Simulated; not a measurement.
# NiHg: pressure against volume

One table from this session's results is given with a row withheld; the runs are named, their logs left out.

Program: an electronic-structure code. Level of theory: DFT PBE, scalar-relativistic. These are calculated values, not measurements.

### The starting structure

Symmetry: P4/mmm, No. 123, tetragonal system. Conventional cell: a = 2.985 Å, b = 2.985 Å, c = 3.140 Å, α = 90.00°, β = 90.00°, γ = 90.00°. Around Ni (site symmetry 4/mmm) lie 8 Hg at 2.63 Å and 4 Ni at 2.98 to 2.99 Å. Around Hg (site symmetry 4/mmm) lie 8 Ni at 2.63 Å and 4 Hg at 2.98 Å.

Structure file:

```cif
data_structure
_symmetry_space_group_name_H-M 'P4/mmm'
_symmetry_Int_Tables_number 123
_cell_length_a 2.9850
_cell_length_b 2.9850
_cell_length_c 3.1400
_cell_angle_alpha 90.000
_cell_angle_beta 90.000
_cell_angle_gamma 90.000
_cell_volume 27.98
loop_
_atom_site_label
_atom_site_type_symbol
_atom_site_symmetry_multiplicity
_atom_site_Wyckoff_symbol
_atom_site_fract_x
_atom_site_fract_y
_atom_site_fract_z
_atom_site_occupancy
Ni1 Ni 1 d 0.50000 0.50000 0.50000 1
Hg1 Hg 1 a 0.00000 0.00000 0.00000 1
```

The file gives the conventional cell by its symmetry; the runs use the cell typed in the input.

The geometry is a database entry used as it stands. It may stem from high pressure or temperature, or be incomplete, so it serves as a test cell.

Atoms are numbered in the order of the input: Ni1, Hg2.

The first run:

The input, input.yaml:

```yaml
crystal:
  lattice:
    - [2.9245828938, 0.0, 0.0]
    - [0.0, 2.9245828938, 0.0]
    - [0.0, 0.0, 3.0764456571]
  atoms:
    - { symbol: Ni, position: [0.5, 0.5, 0.5], spin: 1.5 }
    - { symbol: Hg, position: [0.0, 0.0, 0.0] }
magnetization:
  spin_polarized: true
kpoints:
  mp_grid: { grid: [11, 11, 11] }
scf:
  occupations: { method: fermi_dirac, width: 0.05 }
hamiltonian:
  xc: pbe
  pseudopotentials: { kind: all_electron, lapw: { basis_error: 0.00025 } }
output:
  forces: true
  stress: true
  eigenvalues: true
```

Run with:

```console
dft run input.yaml --threads 1 --pin off --max-ram 3072MiB --backend cpu --events-out ev --progress --plain --runs-dir out
```

Among the steps run: Volume × 0.9405, LAPW; Volume × 0.9405, PAW; Volume × 0.9405, crystal datasets; Volume × 0.97, LAPW; Volume × 0.97, PAW; Volume × 1.03, LAPW; Volume × 1.03, PAW; Volume × 1.06, LAPW; Volume × 1.06, PAW; Volume × 1.06, crystal datasets.

One of the session's tables, all rows but one given; the rest of the session is left out.

| method | volume (Å³/atom) | pressure (GPa) |
| --- | --- | --- |
| LAPW | 13.157 | 33.40 |
| LAPW | 13.569 | 25.21 |
| LAPW | 13.989 | 18.19 |
| LAPW | 14.409 | ? |
| LAPW | 14.828 | 7.32 |
| PAW | 13.157 | 33.40 |
| PAW | 13.569 | 25.22 |
| PAW | 13.989 | 18.21 |
| PAW | 14.409 | 12.31 |
| PAW | 14.828 | 7.34 |
| crystal datasets | 13.157 | 33.40 |
| crystal datasets | 13.989 | 18.19 |
| crystal datasets | 14.828 | 7.33 |

Q: Estimate the row for LAPW, 14.409 from the others.

The run gave: pressure (GPa): 12.29. In the column «pressure (GPa)» it lies between PAW, 14.828 (7.34) and PAW, 14.409 (12.31).

To keep in mind: Warnings in the runs' records: seeded moment not kept, gradients without spin orbit, crystal datasets made.

Timing: 13 timed runs behind this (inputs of 2 atoms) took 11 s to 2.6 min of wall time each (median 48 s), on one thread of Intel Xeon Platinum 8559C (Emerald Rapids). The hosts were shared, and the program was a development build.
